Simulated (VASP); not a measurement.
The system is TaRu.

```
Ta Ru
1.0
     3.17367    0.00000    0.00000
     0.00000    3.17367    0.00000
     0.00000    0.00000    3.17367
Ta Ru
1 1
Direct
  0.50000 0.50000 0.50000
  0.00000 0.00000 0.00000
```

```yaml
Program: VASP 6.6.1
Task: relaxation of cell and atoms
Functional: PBE
Dispersion: D3(BJ)
Potentials_or_basis: VASP PAW PBE potentials, release 64 (Ta_pv, Ru_pv)
Cutoff: 600 eV
k_mesh: 14 × 14 × 14
Occupations: gaussian, width 0.1 eV
Spin: no spin polarisation
```

At the start: pressure -6.5 GPa; volume 15.98 Å³/atom.

**Question.** How do energy, volume and symmetry change on relaxing?

**Answer.** Over 4 steps the energy falls by 8.5 meV/atom and the volume is 15.57 Å³/atom (-2.6 %); space group Pm-3m (No. 221, to 0.05 Å).

The path:
| step | energy change (eV) | largest force (eV/Å) | pressure (GPa) | volume (Å³) |
| --- | --- | --- | --- | --- |
| 1 | 0.0000 | 0.0000 | -6.53 | 31.97 |
| 2 | 0.1169 | 0.0000 | 21.70 | 29.05 |
| 3 | -0.0170 | 0.0000 | -0.21 | 31.17 |
| 4 | -0.0171 | 0.0000 | 0.00 | 31.15 |

Final structure:
```yaml
crystal:
  lattice:
    - [3.14640, 0.00000, 0.00000]
    - [0.00000, 3.14640, 0.00000]
    - [0.00000, 0.00000, 3.14640]
  atoms:
    - { symbol: Ta, position: [0.50000, 0.50000, 0.50000] }
    - { symbol: Ru, position: [0.00000, 0.00000, 0.00000] }
```

Caveat: pairwise dispersion overbinds metals, which lowers pressure and volume.

The PBE+D3(BJ) cell relaxation behind this (2 atoms in its input) took 1.9 min of wall time on one MPI rank of Intel Xeon 6975P-C (Granite Rapids). Launch command: `mpirun -np 1 vasp_std > vasp.out`. The host was shared, so the time is rough.
